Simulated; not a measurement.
Crystal: TiAs.

```
As Ti
1.0
     3.68019    0.00000    0.00000
    -1.84009    3.18714    0.00000
     0.00000    0.00000    6.02367
As Ti
2 2
Direct
  0.33333 0.66667 0.25000
  0.66667 0.33333 0.75000
  0.00000 0.00000 0.00000
  0.00000 0.00000 0.50000
```

The cell is a database's computed one.

Base run:

- Program: an electronic-structure code
- Functional: r2SCAN
- Potentials or basis: built-in PAW
- Cutoff: 500 eV
- Density cutoff: 2000 eV
- k mesh: 8 × 8 × 5
- Occupations: fermi-dirac, width 0.05 eV
- Spin: no spin polarisation

Its results: band gap on the k mesh none (metal or under the smearing width); pressure -0.1 GPa.

Task: After a change of settings the same cell gave: band gap on the k mesh none (metal or under the smearing width); pressure 6.6 GPa. Which change was it?
A. functional from r2SCAN to LDA; cutoff from 500 eV to 420 eV; density cutoff from 2000 eV to 1680 eV
B. functional from r2SCAN to PBEsol; cutoff from 500 eV to 420 eV; density cutoff from 2000 eV to 1680 eV
C. functional from r2SCAN to PBEsol; cutoff from 500 eV to 420 eV; density cutoff from 2000 eV to 1680 eV; occupations from fermi-dirac, width 0.05 eV to gaussian, width 0.02 eV
D. functional from r2SCAN to BLYP; cutoff from 500 eV to 420 eV; density cutoff from 2000 eV to 1680 eV

Result: D.

Caveats: the PAW data sets come from PBE, with cores solved anew for the run's functional, which leaves a small shift of forces and pressure; the potentials were made for another functional, which shifts forces and pressure (some runs).

Not every run made on this cell is shown here.

Cost: 7 timed runs behind this (inputs of 4 atoms) took 3.9 s to 2.4 min of wall time each (median 11 s), on 1 to 2 threads of various AMD EPYC, Arm Neoverse and Intel Xeon processors, plus one NVIDIA H100 GPU for one of the runs. For example: PBEsol single point, 3.9 s on one thread; r2SCAN band structure with spin-orbit coupling, 2.4 min on one thread. Each time covers all that its run computed. The hosts were shared, and the program was a development build.
